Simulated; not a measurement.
# BaTiO3: band structure with PBEsol+U

The system is BaTiO3.

```
Ba Ti O
1.0
     2.82767   -4.89766    0.00000
     5.65534    0.00000    0.00000
     2.82767   -1.63255    4.63546
Ba Ti O
2 2 6
Direct
  0.91779 0.96775 0.97384
  0.57743 0.65456 0.34893
  0.85544 0.70465 0.78241
  0.22545 0.19420 0.34593
  0.10784 0.46592 0.94252
  0.52682 0.06235 0.36076
  0.62665 0.39895 0.01957
  0.86137 0.04878 0.56098
  0.50458 0.98890 0.05292
  0.81793 0.53523 0.54825
```

| Item | Value |
| --- | --- |
| Program | unnamed code |
| Task | band structure |
| Functional | PBEsol |
| Potentials or basis | built-in PAW |
| Cutoff | 420 eV (not typed: the program's choice for these potentials) |
| k mesh | 6 × 6 × 6 |
| Occupations | fermi-dirac, width 0.05 eV |
| Spin | no spin polarisation |
| Hubbard terms | Ti d U = 5 eV |
| Path | [["G", "L", "B1"], ["B", "Z", "G", "X"], ["Q", "F", "P1", "Z"], ["L", "P"]] |
| Points for each segment of the path | 10 |
| Hubbard projectors | ortho-atomic (the default) |
| Double counting | fll (the default) |

```
Pressure                : 60.8 GPa
Largest force           : 19.924 eV/Å
Band gap on the k mesh  : 0.85 eV, indirect (least direct gap 0.91 eV)
Band gap along the path : 0.88 eV, indirect (least direct gap 0.93 eV)
```

Forces in eV/Å, atoms in the order of the input:
```
Ba    9.699  -9.109  -0.669
Ba  -17.145   3.244   9.617
Ti   -9.858   5.116  -1.411
Ti    2.210  10.931  -5.057
O    -0.281  -2.834   1.119
O     4.553  -7.194   7.780
O     4.163   2.085  -0.097
O     1.471  -1.254  -4.569
O     1.110  10.075  -8.897
O     4.078 -11.062   2.184
```

Stress tensor (GPa, compression positive):
```
 57.22  -2.46  -6.84
 -2.46  64.21 -21.15
 -6.84 -21.15  61.09
```

Levels at the corners of the path, in eV from the valence-band top:
```tsv
point	band 37	band 38	band 39	band 40	band 41	band 42	band 43	band 44
Γ	-2.18	-1.32	-0.57	-0.08	0.95	1.13	1.45	1.87
L	-2.14	-1.40	-0.25	0.00	0.93	1.20	1.58	1.87
B1	-2.14	-1.70	-0.58	-0.21	0.97	1.27	1.70	1.80
B	-2.03	-1.70	-0.64	-0.26	1.13	1.20	1.64	1.81
Z	-1.77	-1.58	-0.79	-0.33	1.10	1.39	1.47	1.94
Γ	-2.18	-1.32	-0.57	-0.08	0.95	1.13	1.45	1.87
X	-2.29	-1.53	-0.59	-0.14	0.93	1.22	1.61	1.92
Q	-2.12	-1.73	-0.55	-0.17	0.92	1.32	1.59	1.76
F	-1.96	-1.73	-0.92	-0.32	0.98	1.35	1.54	1.75
P1	-1.97	-1.70	-0.87	-0.35	1.08	1.24	1.65	1.82
Z	-1.77	-1.58	-0.79	-0.33	1.10	1.39	1.47	1.94
L	-2.14	-1.40	-0.25	0.00	0.93	1.20	1.58	1.87
P	-2.06	-1.44	-0.51	-0.28	1.20	1.24	1.64	1.90
```

Eigenvalues of the final occupation matrices:
```tsv
site	spin	trace	eigenvalues
site 1	1	1.25	0.16 0.21 0.25 0.30 0.33
site 2	1	1.19	0.10 0.19 0.22 0.30 0.38
```

It took 53 s on 4 threads of Arm Neoverse V2 (shared host), peak memory 1.2 GiB.

Caveat: the pressure on the cell as given is tens of GPa; the pressure holds a Pulay correction of +0.6 GPa for the finite cutoff; spin-orbit coupling is left out, which moves the levels of the heavy elements; the PAW data sets come from PBE, with cores solved anew for the run's functional, which leaves a small shift of forces and pressure; forces of over 1 eV/Å show positions far from the minimum, so gaps and moduli don't describe the material at rest.
